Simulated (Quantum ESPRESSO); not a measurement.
Crystal: LuH2.

```xyz
3
Lattice="0.0000 2.5165 2.5165 2.5165 0.0000 2.5165 2.5165 2.5165 0.0000" Properties=species:S:1:pos:R:3 pbc="T T T"
Lu    0.0000    0.0000    0.0000
H     3.7748    3.7748    3.7748
H     1.2583    1.2583    1.2583
```

| Quantity | Value |
| --- | --- |
| Program | Quantum ESPRESSO 7.5 |
| Task | single point |
| Functional | PBE |
| Potentials or basis | SSSP 1.3 efficiency PBE |
| Cutoff | 816 eV |
| Density cutoff | 6531 eV |
| k mesh | 9 × 9 × 9 |
| Occupations | fermi-dirac, width 0.05 eV |
| Spin | no spin polarisation |

On this cell: pressure -0.9 GPa; largest force zero by symmetry; band gap on the k mesh none (metal or under the smearing width).

The same run follows on a disturbed copy (atoms moved at random, drawn with an rms of 0.05 Å):

```
CELL_PARAMETERS angstrom
0.00000 2.51650 2.51650
2.51650 0.00000 2.51650
2.51650 2.51650 0.00000
ATOMIC_POSITIONS crystal
Lu 0.99041 0.99416 0.01584
H 0.75380 0.73408 0.77011
H 0.23361 0.26464 0.24850
```

What does the disturbed cell give?

The energy (extrapolated to zero smearing) moves by +5.7 meV/atom; pressure -0.6 GPa; largest force 0.333 eV/Å; band gap on the k mesh none (metal or under the smearing width).

Forces in eV/Å, atoms in the order of the input:
```
Lu   0.007 -0.058  0.136
H    0.064 -0.235  0.005
H   -0.071  0.294 -0.141
```

Stress tensor (GPa, compression positive):
```
-0.60 -0.47  1.71
-0.47 -0.68 -0.44
 1.71 -0.44 -0.61
```

Timing: of two timed runs behind this (PBE single point; inputs of 3 atoms), the shorter took 47 s of wall time and the longer 4.3 min, on one thread of Arm Neoverse V1. Launch command: `OMP_NUM_THREADS=1 pw.x -in pw.in > pw.out`. The hosts were shared with other jobs, which can slow a run.
